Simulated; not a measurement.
Structures of Ti₂CS: which is lowest?

Plane-wave DFT with scalar-relativistic PAW potentials, cutoff 420 eV, Γ-centred meshes chosen by cell and gap, Gaussian smearing with energies taken to zero width. Every cell was relaxed (cell and atoms) in a run of its own, within the symmetry of its start. Functional: PBE.

Relaxed structures (starts from databases or built by putting these elements on another compound's sites):
A. R-3m, 4 atoms in the computed cell, a = 3.224 Å, c = 16.992 Å; sites (symmetry × multiplicity) Ti 3m × 6, C -3m × 3, S -3m × 3; start: built
B. P6_3/mmc, 8 atoms in the computed cell, a = 3.203 Å, c = 11.259 Å; sites (symmetry × multiplicity) Ti 3m. × 4, C -3m. × 2, S -6m2 × 2; start: database

**Question.** Rank them by energy. Could pressure change the order?

**Answer.**
```tsv
structure	group	E − E(lowest) (meV/atom)	V (Å³/atom)	gap on mesh (eV)
B	P6_3/mmc	0.0	12.50	0.00
A	R-3m	102	12.74	0.00
```

B is lowest, 102 meV/atom under A. The lowest is also the densest of these, so pressure wouldn't bring one of the others in at first order. Other structures may lie lower than all of these, and vibrations aren't counted.

Run times: of two timed runs behind this (PBE cell relaxation; inputs of 4 to 8 atoms), the shorter took 64 s of wall time and the longer 2.5 min, on one thread of Arm Neoverse V1. The hosts were shared, so the times are rough. The program was a development build.
